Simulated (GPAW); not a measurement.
A run of GPAW 26.7.0 is set up as follows.

Contents of run.py:

```python
from ase.calculators.mixing import SumCalculator
from ase.eos import EquationOfState
from ase.io import Trajectory, read
from ase.units import GPa
from dftd3.ase import DFTD3
from gpaw import GPAW, PW

atoms = read('POSCAR')

traj = Trajectory('eos.traj', 'w')
volumes, energies = [], []
for x in [0.94, 0.96, 0.98, 1.0, 1.02, 1.04, 1.06]:
    a = atoms.copy()
    a.set_cell(atoms.cell * x**(1 / 3), scale_atoms=True)
    calc = GPAW(mode=PW(600),
                xc='revPBE',
                kpts={'size': (6, 6, 6), 'gamma': True},
                occupations={'name': 'fermi-dirac', 'width': 0.05},
                nbands=18,
                convergence={'density': 1e-05, 'energy': 1e-05},
                maxiter=150,
                txt=f'eos-{x:.2f}.txt')
    a.calc = SumCalculator([calc, DFTD3(method='revpbe', damping='d3zero')])
    energies.append(a.get_potential_energy())
    volumes.append(a.get_volume())
    p = -a.get_stress()[:3].mean() / GPa
    calc.write(f'eos-{x:.2f}.gpw')
    traj.write(a)
    print(f'{x:.2f} {volumes[-1]:10.4f} A^3 {energies[-1]:14.6f} eV {p:9.3f} GPa', flush=True)

v0, e0, B = EquationOfState(volumes, energies, eos='birchmurnaghan').fit()
print(f'V0 = {v0:.4f} A^3, E0 = {e0:.6f} eV, B0 = {B / GPa:.2f} GPa')
```

The input POSCAR:

```
HgS
1.0
    0.0000000000      2.9258500000      2.9258500000
    2.9258500000      0.0000000000      2.9258500000
    2.9258500000      2.9258500000      0.0000000000
Hg S
1 1
Direct
    0.0000000000      0.0000000000      0.0000000000
    0.7500000000      0.7500000000      0.7500000000
```

Potentials or basis: the program's PAW data sets (release 1.2.1) made for this functional, pw.

Run with:

```sh
$ OMP_NUM_THREADS=1 python run.py
```

**Question.** Estimate the pressure derivative of the bulk modulus.

**Answer.** 5.6.

**Question.** What does it give for the bulk modulus?

**Answer.** 58 GPa.

**Question.** What does it give for the equilibrium volume?

**Answer.** 25.51 Å³/atom.

Energy against volume, from the lowest point:
```csv
volume (Å³/atom),energy (meV/atom)
23.544,32.51
24.045,17.25
24.546,7.14
25.047,1.58
25.548,0.00
26.049,1.95
26.550,6.94
```

The run has no spin-orbit coupling, so splittings on Hg are missing. Zero-point motion and thermal expansion aren't in these numbers.

Timing: the revPBE+D3 equation of state behind this (2 atoms in its input) took 37 s (wall time) on one thread of Intel Xeon 6975P-C (Granite Rapids). The host was shared, so the time is rough.
